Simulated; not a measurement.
## Na$_{2}$Se (Fm-3m), tetragonal deformation path

Computed with an electronic-structure code, DFT LDA, scalar-relativistic, plane waves, PAW. The runs took a 420 eV cutoff, a Γ-centred 8×8×8 mesh and Gaussian smearing (0.05 eV). No spin polarisation. Energies are free energies at this smearing, counted from the undisturbed cell; pressure is positive in compression.

Zero of the scan (as given, not relaxed at this level; it stands at -1.8 GPa):

```yaml
crystal:
  lattice:
    - [0.00000, 3.40450, 3.40450]
    - [3.40450, 0.00000, 3.40450]
    - [3.40450, 3.40450, 0.00000]
  atoms:
    - { symbol: Na, position: [0.25000, 0.25000, 0.25000] }
    - { symbol: Na, position: [0.75000, 0.75000, 0.75000] }
    - { symbol: Se, position: [0.00000, 0.00000, 0.00000] }
```

At fixed volume and fractional coordinates, lengths along (0.000, 0.000, 1.000) are scaled against those across it; ρ is that ratio over its starting value.

```
    ρ  ΔE (meV/atom)
0.650          319.4
0.707          203.8
0.780          104.1
0.850           44.8
0.920           12.0
1.000            0.0
1.100           16.7
1.200           63.7
1.300          137.8
1.414          251.8
```

Q: Predict the gap on the mesh (eV) at each point.

A:
| ρ | gap on the mesh (eV) |
| --- | --- |
| 0.650 | 0.98 |
| 0.707 | 1.22 |
| 0.780 | 1.43 |
| 0.850 | 1.59 |
| 0.920 | 1.72 |
| 1.000 | 1.83 |
| 1.100 | 1.72 |
| 1.200 | 1.48 |
| 1.300 | 1.12 |
| 1.414 | 0.61 |

Time and hardware: 10 of the runs behind this (LDA single point; inputs of 3 atoms) took 1.4 to 3.1 s of wall time each (median 2.1 s), on one thread (processor not recorded). Launch command: `dft run input.yaml --threads 1 --pin off --max-ram 1228MiB --backend cpu --events-out ev --progress --plain --runs-dir out`. The program was a development build.
